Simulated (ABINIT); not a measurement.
# V (Im-3m) in ABINIT: reference runs

Reference runs on V: the cell as given.

Everything below comes from runs of ABINIT 10.8.3 (patched build). Logs are shortened: lines on timing, memory, paths and dates and some standing lists are left out, and cuts for length are marked. The log counts tension as positive stress, the text compression.

## (1) The structure

Symmetry: Im-3m, No. 229, cubic system. The conventional cell has a = 3.029 Å, b = 3.029 Å, c = 3.029 Å, α = 90.00°, β = 90.00°, γ = 90.00°. V (site symmetry m-3m) is surrounded by 8 V at 2.62 Å.

## (2) Single point, PBEsol, collinear spin, ferromagnetic start

File run.abi:

```
# Pseudopotentials
pp_dirpath "./"
pseudos "V.upf"

# Structure
acell 3*1.0 Angstrom
rprim
    -1.5143500000     1.5143500000     1.5143500000
     1.5143500000    -1.5143500000     1.5143500000
     1.5143500000     1.5143500000    -1.5143500000
ntypat 1
znucl 23
natom 1
typat 1
xred
     0.0000000000     0.0000000000     0.0000000000

# Plane-wave basis
ecut 1142.878222 eV

# k points
kptopt 1
ngkpt 12 12 12
nshiftk 1
shiftk 0.0 0.0 0.0

# Exchange and correlation
ixc -116133

# Bands and occupations
nband 11
occopt 3
tsmear 0.05 eV

# Spin
nsppol 2
spinat
     0.0000000000     0.0000000000     2.0000000000

# SCF cycle
nstep 100
tolvrs 1.0e-10

# Output
iomode 3
prtwf 0
prtden 0
prteig 0
prtebands 0
enunit 2
```

Potentials or basis: PseudoDojo NC SR PBEsol v0.4.1 standard.

Launch:

```console
$ abinit run.abi > log 2>&1
```

run.abo:

```text
.Version 10.8.3 of ABINIT
 Symmetries : space group Im -3 m (#229); Bravais cI (body-center cubic)
================================================================================
 Values of the parameters that define the memory need of the present run
     intxc =       0    ionmov =       0      iscf =       7    lmnmax =       6
     lnmax =       6     mgfft =      30  mpssoang =       3    mqgrid =    3001
     natom =       1  nloc_mem =       1    nspden =       2   nspinor =       1
    nsppol =       2      nsym =      48    n1xccc =    2501    ntypat =       1
    occopt =       3   xclevel =       2
       mpw =        1240          nfft =       27000          nkpt =          72
================================================================================
================================================================================

--------------------------------------------------------------------------------
------------- Echo of variables that govern the present computation ------------
--------------------------------------------------------------------------------
 -outvars: echo values of preprocessed input variables --------
            acell      1.8897261259E+00  1.8897261259E+00  1.8897261259E+00 Bohr
              amu      5.09415000E+01
             ecut      4.20000000E+01 Hartree
           enunit           2
                       outvar_i_n : Printing only first  50 k-points.
              ixc     -116133
                       outvar_i_n : Printing only first  50 k-points.
         kptrlatt       12    0    0      0   12    0      0    0   12
          kptrlen      5.94794580E+01
            natom           1
            nband          11
            ngfft          30      30      30
             nkpt          72
           nspden           2
           nsppol           2
            nstep         100
             nsym          48
           ntypat           1
                       prtocc : prtvol=0, do not print more k-points.
                       1.000000  1.000000  1.000000  1.000000  1.000000  1.000000
                       1.000000  0.000000  0.000000  0.000000  0.000000
                       1.000000  1.000000  1.000000  1.000000  1.000000  1.000000
                       1.000000  0.000000  0.000000  0.000000  0.000000
                       1.000000  1.000000  1.000000  1.000000  1.000000  1.000000
                       1.000000  0.000000  0.000000  0.000000  0.000000
                       1.000000  1.000000  1.000000  1.000000  1.000000  1.000000
                       1.000000  0.000000  0.000000  0.000000  0.000000
                       1.000000  1.000000  1.000000  1.000000  1.000000  1.000000
                       1.000000  0.000000  0.000000  0.000000  0.000000
                       1.000000  1.000000  1.000000  1.000000  1.000000  1.000000
                       1.000000  0.000000  0.000000  0.000000  0.000000
                       1.000000  1.000000  1.000000  1.000000  1.000000  1.000000
                       1.000000  0.000000  0.000000  0.000000  0.000000
                       1.000000  1.000000  1.000000  1.000000  1.000000  1.000000
                       1.000000  0.000000  0.000000  0.000000  0.000000
                       1.000000  1.000000  1.000000  1.000000  1.000000  1.000000
[... 68 lines left out ...]
                       0.000000  0.000000  0.000000  0.000000  0.000000
                       1.000000  1.000000  1.000000  1.000000  1.000000  1.000000
                       0.000000  0.000000  0.000000  0.000000  0.000000
                       1.000000  1.000000  1.000000  1.000000  1.000000  1.000000
                       0.000000  0.000000  0.000000  0.000000  0.000000
                       1.000000  1.000000  1.000000  1.000000  1.000000  1.000000
                       0.000000  0.000000  0.000000  0.000000  0.000000
                       1.000000  1.000000  1.000000  1.000000  1.000000  1.000000
                       0.000000  0.000000  0.000000  0.000000  0.000000
                       1.000000  1.000000  1.000000  1.000000  1.000000  1.000000
                       0.000000  0.000000  0.000000  0.000000  0.000000
                       1.000000  1.000000  1.000000  1.000000  1.000000  1.000000
                       0.000000  0.000000  0.000000  0.000000  0.000000
                       1.000000  1.000000  1.000000  1.000000  1.000000  1.000000
                       0.000000  0.000000  0.000000  0.000000  0.000000
                       prtocc : prtvol=0, do not print more k-points.
           occopt           3
           prtden           0
        prtebands           0
           prteig           0
            prtwf           0
            rprim     -1.5143500000E+00  1.5143500000E+00  1.5143500000E+00
                       1.5143500000E+00 -1.5143500000E+00  1.5143500000E+00
                       1.5143500000E+00  1.5143500000E+00 -1.5143500000E+00
          spgroup         229
           spinat      0.0000000000E+00  0.0000000000E+00  2.0000000000E+00
           tolvrs      1.00000000E-10
           tsmear      1.83746611E-03 Hartree
            typat      1
                       outvars : Printing only first  50 k-points.
            znucl       23.00000

================================================================================

[... 65 lines left out ...]
lattice_vectors:
- [ -2.8617068,   2.8617068,   2.8617068, ]
- [  2.8617068,  -2.8617068,   2.8617068, ]
- [  2.8617068,   2.8617068,  -2.8617068, ]
lattice_lengths: [   4.95662,    4.95662,    4.95662, ]
lattice_angles: [109.471, 109.471, 109.471, ] # degrees, (23, 13, 12)
lattice_volume:   9.3742251E+01
convergence: {deltae: -1.421E-11, res2:  4.720E-11, residm:  2.461E-04, diffor: null, }
etotal    :  -7.37216285E+01
entropy   :   0.00000000E+00
fermie    :   4.37171080E-01
cartesian_stress_tensor: # hartree/bohr^3
- [  4.07586361E-04,   0.00000000E+00,   0.00000000E+00, ]
- [  0.00000000E+00,   4.07586361E-04,   0.00000000E+00, ]
- [  0.00000000E+00,   0.00000000E+00,   4.07586361E-04, ]
pressure_GPa:  -1.1992E+01
xred      :
- [  0.0000E+00,   0.0000E+00,   0.0000E+00,  V]
cartesian_forces: # hartree/bohr
- [ -0.00000000E+00,  -0.00000000E+00,  -0.00000000E+00, ]
force_length_stats: {min:   0.00000000E+00, max:   0.00000000E+00, mean:   0.00000000E+00, }
...

 Integrated electronic and magnetization densities in atomic spheres:
 ------------------------------------------------------------------------------------------------------------
 Radius=ratsph(iatom), smearing ratsm=  0.0000. Diff(up-dn)=approximate z local magnetic moment.
    Atom    Radius    up_density   dn_density  Total(up+dn)  Diff(up-dn)
    1  V   2.00000     5.325996     5.325986     10.651983     0.000010
 ------------------------------------------------------------------------------------------------------------
  Sum:                 5.325996     5.325986     10.651983     0.000010
 Total magnetization (from the atomic spheres):                0.000010
 Total magnetization (exact up - dn):                          0.000014

================================================================================

 ----iterations are completed or convergence reached----

 Mean square residual over all n,k,spin=   93.909E-08; max=  24.608E-05
 reduced coordinates (array xred) for    1 atoms
       0.000000000000      0.000000000000      0.000000000000
 rms dE/dt=  0.0000E+00; max dE/dt=  0.0000E+00; dE/dt below (all hartree)
    1       0.000000000000      0.000000000000      0.000000000000

 cartesian coordinates (angstrom) at end:
    1      0.00000000000000     0.00000000000000     0.00000000000000

 cartesian forces (hartree/bohr) at end:
    1     -0.00000000000000    -0.00000000000000    -0.00000000000000
 frms,max,avg= 0.0000000E+00 0.0000000E+00   0.000E+00  0.000E+00  0.000E+00 h/b

 cartesian forces (eV/Angstrom) at end:
    1     -0.00000000000000    -0.00000000000000    -0.00000000000000
 frms,max,avg= 0.0000000E+00 0.0000000E+00   0.000E+00  0.000E+00  0.000E+00 e/A
 length scales=  1.889726125908  1.889726125908  1.889726125908 bohr
              =  1.000000000000  1.000000000000  1.000000000000 angstroms
 Fermi (or HOMO) energy (hartree) =   0.43717   Average Vxc (hartree)=  -0.47680
 Magnetization (Bohr magneton)=  1.40720012E-05
 Total spin up =  6.50000704E+00   Total spin down =  6.49999296E+00
 Eigenvalues (hartree) for nkpt=  72  k points, SPIN UP:
 kpt#   1, nband= 11, wtk=  0.00058, kpt=  0.0000  0.0000  0.0000 (reduced coord)
  -1.89680   -0.92103   -0.92103   -0.92103    0.19671    0.45266    0.45266    0.45266
   0.52363    0.52363    1.18385
      occupation numbers for kpt#   1
   1.00000    1.00000    1.00000    1.00000    1.00000    0.00022    0.00022    0.00022
   0.00000    0.00000    0.00000
 prteigrs : prtvol=0 or 1, do not print more k-points.

 Eigenvalues (hartree) for nkpt=  72  k points, SPIN DOWN:
 kpt#   1, nband= 11, wtk=  0.00058, kpt=  0.0000  0.0000  0.0000 (reduced coord)
  -1.89679   -0.92103   -0.92103   -0.92103    0.19671    0.45266    0.45266    0.45266
   0.52363    0.52363    1.18385
      occupation numbers for kpt#   1
   1.00000    1.00000    1.00000    1.00000    1.00000    0.00022    0.00022    0.00022
   0.00000    0.00000    0.00000
 prteigrs : prtvol=0 or 1, do not print more k-points.

 Fermi (or HOMO) energy (eV) =  11.89603   Average Vxc (eV)= -12.97446
 Eigenvalues (   eV  ) for nkpt=  72  k points, SPIN UP:
 kpt#   1, nband= 11, wtk=  0.00058, kpt=  0.0000  0.0000  0.0000 (reduced coord)
 -51.61443  -25.06261  -25.06261  -25.06261    5.35280   12.31759   12.31759   12.31759
  14.24858   14.24858   32.21429
 prteigrs : prtvol=0 or 1, do not print more k-points.

 Eigenvalues (   eV  ) for nkpt=  72  k points, SPIN DOWN:
 kpt#   1, nband= 11, wtk=  0.00058, kpt=  0.0000  0.0000  0.0000 (reduced coord)
 -51.61442  -25.06259  -25.06259  -25.06259    5.35280   12.31760   12.31760   12.31760
  14.24859   14.24859   32.21430
 prteigrs : prtvol=0 or 1, do not print more k-points.

--- !EnergyTerms
iteration_state     : {dtset: 1, }
comment             : Components of total free energy in Hartree
kinetic             :  3.03179059943690E+01
hartree             :  1.45909846037996E+01
xc                  : -1.13219617717965E+01
Ewald energy        : -5.37293392380667E+01
psp_core            :  1.92731466303290E+00
local_psp           : -5.60240450175367E+01
non_local_psp       :  5.18162908530536E-01
internal            : -7.37209778576679E+01
'-kT*entropy'       : -6.50626628050409E-04
total_energy        : -7.37216284842960E+01
total_energy_eV     : -2.00606770736889E+03
band_energy         : -7.48737638477365E+00
...

 Cartesian components of stress tensor (hartree/bohr^3)
  sigma(1 1)=  4.07586361E-04  sigma(3 2)=  0.00000000E+00
  sigma(2 2)=  4.07586361E-04  sigma(3 1)=  0.00000000E+00
  sigma(3 3)=  4.07586361E-04  sigma(2 1)=  0.00000000E+00

-Cartesian components of stress tensor (GPa)         [Pressure= -1.1992E+01 GPa]
- sigma(1 1)=  1.19916048E+01  sigma(3 2)=  0.00000000E+00
- sigma(2 2)=  1.19916048E+01  sigma(3 1)=  0.00000000E+00
- sigma(3 3)=  1.19916048E+01  sigma(2 1)=  0.00000000E+00

== END DATASET(S) ==============================================================
================================================================================

 -outvars: echo values of variables after computation  --------
            acell      1.8897261259E+00  1.8897261259E+00  1.8897261259E+00 Bohr
           etotal     -7.3721628484E+01
            fcart     -0.0000000000E+00 -0.0000000000E+00 -0.0000000000E+00
            rprim     -1.5143500000E+00  1.5143500000E+00  1.5143500000E+00
                       1.5143500000E+00 -1.5143500000E+00  1.5143500000E+00
                       1.5143500000E+00  1.5143500000E+00 -1.5143500000E+00
           strten      4.0758636106E-04  4.0758636106E-04  4.0758636106E-04
                       0.0000000000E+00  0.0000000000E+00  0.0000000000E+00
 Calculation completed.
```

Wall time 54 s (1 thread of Arm Neoverse V2, shared host); peak memory 0.09 GiB.

What came out:

| Item | Value |
| --- | --- |
| Free energy | -2006.0677 eV |
| Pressure | -12.0 GPa |
| Band gap on the k mesh | none (metal or under the smearing width) |
| Net moment | 0.00 μB per cell |
| Valence electrons inside the program's atomic spheres | V 10.65 (radii [1.0584] Å) |

Levels at points of the mesh, in eV from the Fermi level:
Spin up:
| k point | band 4 | band 5 | band 6 | band 7 | band 8 | band 9 |
| --- | --- | --- | --- | --- | --- | --- |
| (0.00, 0.00, 0.00) | -36.96 | -6.54 | 0.42 | 0.42 | 0.42 | 2.35 |
| (0.50, 0.00, 0.00) | -36.96 | -3.09 | -1.07 | 1.53 | 2.35 | 2.70 |
| (0.50, 0.50, 0.50) | -37.53 | -2.87 | -2.87 | 3.63 | 3.63 | 3.63 |
Spin down:
```
           k point  band 3  band 4  band 5  band 6  band 7  band 8  band 9  band 10
(0.00, 0.00, 0.00)  -36.96  -36.96   -6.54    0.42    0.42    0.42    2.35     2.35
(0.50, 0.00, 0.00)  -37.22  -36.96   -3.09   -1.07    1.53    2.35    2.70     4.01
(0.50, 0.50, 0.50)  -37.53  -37.53   -2.87   -2.87    3.63    3.63    3.63     9.88
```

## (3) Equation of state, PBEsol, collinear spin, ferromagnetic start

File run.abi:

```
# Datasets: one volume each
ndtset 7
getwfk -1
scalecart1 3*0.9795861087
scalecart2 3*0.9864848297
scalecart3 3*0.9932883884
scalecart4 3*1.0000000000
scalecart5 3*1.0066227096
scalecart6 3*1.0131594038
scalecart7 3*1.0196128224

# Pseudopotentials
pp_dirpath "./"
pseudos "V.upf"

# Structure
acell 3*1.0
rprim
    -2.8617067568     2.8617067568     2.8617067568
     2.8617067568    -2.8617067568     2.8617067568
     2.8617067568     2.8617067568    -2.8617067568
ntypat 1
znucl 23
natom 1
typat 1
xred
     0.0000000000     0.0000000000     0.0000000000

# Plane-wave basis
ecut 42.0

# k points
kptopt 1
ngkpt 12 12 12
nshiftk 1
shiftk 0.0 0.0 0.0

# Exchange and correlation
ixc -116133

# Bands and occupations
nband 11
occopt 3
tsmear 0.05 eV

# Spin
nsppol 2
spinat
     0.0000000000     0.0000000000     2.0000000000

# SCF cycle
nstep 100
tolvrs 1.0e-10

# Output
iomode 3
prtwf 1
prtden 0
prteig 0
prtebands 0
```

Potentials or basis: PseudoDojo NC SR PBEsol v0.4.1 standard.

Launch:

```console
$ abinit run.abi > log 2>&1
```

run.abo:

```text
.Version 10.8.3 of ABINIT
 DATASET    1 : space group Im -3 m (#229); Bravais cI (body-center cubic)
================================================================================
 Values of the parameters that define the memory need for DATASET  1.
     intxc =       0    ionmov =       0      iscf =       7    lmnmax =       6
     lnmax =       6     mgfft =      30  mpssoang =       3    mqgrid =    3001
     natom =       1  nloc_mem =       1    nspden =       2   nspinor =       1
    nsppol =       2      nsym =      48    n1xccc =    2501    ntypat =       1
    occopt =       3   xclevel =       2
       mpw =        1164          nfft =       27000          nkpt =          72
================================================================================
================================================================================
[... 61 lines left out ...]
 DATASET    7 : space group Im -3 m (#229); Bravais cI (body-center cubic)
================================================================================
 Values of the parameters that define the memory need for DATASET  7.
     intxc =       0    ionmov =       0      iscf =       7    lmnmax =       6
     lnmax =       6     mgfft =      30  mpssoang =       3    mqgrid =    3001
     natom =       1  nloc_mem =       1    nspden =       2   nspinor =       1
    nsppol =       2      nsym =      48    n1xccc =    2501    ntypat =       1
    occopt =       3   xclevel =       2
       mpw =        1312          nfft =       27000          nkpt =          72
================================================================================
================================================================================

--------------------------------------------------------------------------------
------------- Echo of variables that govern the present computation ------------
--------------------------------------------------------------------------------
 -outvars: echo values of preprocessed input variables --------
            acell      1.0000000000E+00  1.0000000000E+00  1.0000000000E+00 Bohr
              amu      5.09415000E+01
             ecut      4.20000000E+01 Hartree
           getwfk          -1
[... 192 lines left out ...]
         ecut(hartree)=     42.000   => boxcut(ratio)=   2.11789

--- Pseudopotential description ------------------------------------------------
- pspini: atom type   1  psp file is ./V.upf
12 -116133 2 -1 1536                          pspcod,pspxc,lmax,lloc,mmax
     nproj     2     2     2

   1.80670815E+02                                ecore*ucvol(ha*bohr**3)
--------------------------------------------------------------------------------

================================================================================

--- !BeginCycle
iteration_state: {dtset: 1, }
solver: {iscf: 7, nstep: 100, nline: 4, wfoptalg: 0, }
tolerances: {tolvrs: 1.00E-10, }
...
[... 1066 lines left out ...]
-Cartesian components of stress tensor (GPa)         [Pressure= -1.9653E+01 GPa]
- sigma(1 1)=  1.96534403E+01  sigma(3 2)=  0.00000000E+00
- sigma(2 2)=  1.96534403E+01  sigma(3 1)=  0.00000000E+00
- sigma(3 3)=  1.96534403E+01  sigma(2 1)=  0.00000000E+00

== END DATASET(S) ==============================================================
================================================================================

 -outvars: echo values of variables after computation  --------
            acell      1.0000000000E+00  1.0000000000E+00  1.0000000000E+00 Bohr
           etotal1    -7.3722973309E+01
           etotal2    -7.3722748474E+01
           etotal3    -7.3722293321E+01
           etotal4    -7.3721628484E+01
           etotal5    -7.3720773769E+01
           etotal6    -7.3719748025E+01
           etotal7    -7.3718568416E+01
            fcart1    -0.0000000000E+00 -0.0000000000E+00 -0.0000000000E+00
            fcart2    -0.0000000000E+00 -0.0000000000E+00 -0.0000000000E+00
            fcart3    -0.0000000000E+00 -0.0000000000E+00 -0.0000000000E+00
            fcart4    -0.0000000000E+00 -0.0000000000E+00 -0.0000000000E+00
            fcart5    -0.0000000000E+00 -0.0000000000E+00 -0.0000000000E+00
            fcart6    -0.0000000000E+00 -0.0000000000E+00 -0.0000000000E+00
            fcart7    -0.0000000000E+00 -0.0000000000E+00 -0.0000000000E+00
            rprim1    -2.8032881861E+00  2.8032881861E+00  2.8032881861E+00
                       2.8032881861E+00 -2.8032881861E+00  2.8032881861E+00
                       2.8032881861E+00  2.8032881861E+00 -2.8032881861E+00
[... 17 lines left out ...]
                       2.9178329032E+00  2.9178329032E+00 -2.9178329032E+00
           strten1     5.5195961709E-05  5.5195961709E-05  5.5195961709E-05
                       0.0000000000E+00  0.0000000000E+00  0.0000000000E+00
           strten2     1.8397957958E-04  1.8397957958E-04  1.8397957958E-04
                       0.0000000000E+00  0.0000000000E+00  0.0000000000E+00
           strten3     3.0120448717E-04  3.0120448717E-04  3.0120448717E-04
                       0.0000000000E+00  0.0000000000E+00  0.0000000000E+00
           strten4     4.0758644951E-04  4.0758644951E-04  4.0758644951E-04
                       0.0000000000E+00  0.0000000000E+00  0.0000000000E+00
           strten5     5.0371727367E-04  5.0371727367E-04  5.0371727367E-04
                       0.0000000000E+00  0.0000000000E+00  0.0000000000E+00
           strten6     5.9028340115E-04  5.9028340115E-04  5.9028340115E-04
                       0.0000000000E+00  0.0000000000E+00  0.0000000000E+00
           strten7     6.6800685670E-04  6.6800685670E-04  6.6800685670E-04
                       0.0000000000E+00  0.0000000000E+00  0.0000000000E+00
 Calculation completed.
```

Wall time 4.1 min (1 thread of Arm Neoverse V2, shared host); peak memory 0.13 GiB.

Results:

```yaml
Equilibrium_volume: "12.95 Å³/atom (rough: see the caveat)"
Bulk_modulus: 195 GPa (rough)
```

Energy against volume, from the lowest point:
```csv
volume (Å³/atom),energy (meV/atom)
13.058,0.00
13.336,6.12
13.613,18.50
13.891,36.59
14.169,59.85
14.447,87.76
14.725,119.86
```

Caveat: pressures at fixed basis lie under the slope of the energies; the minimum lies near or beyond the end of the volumes run.
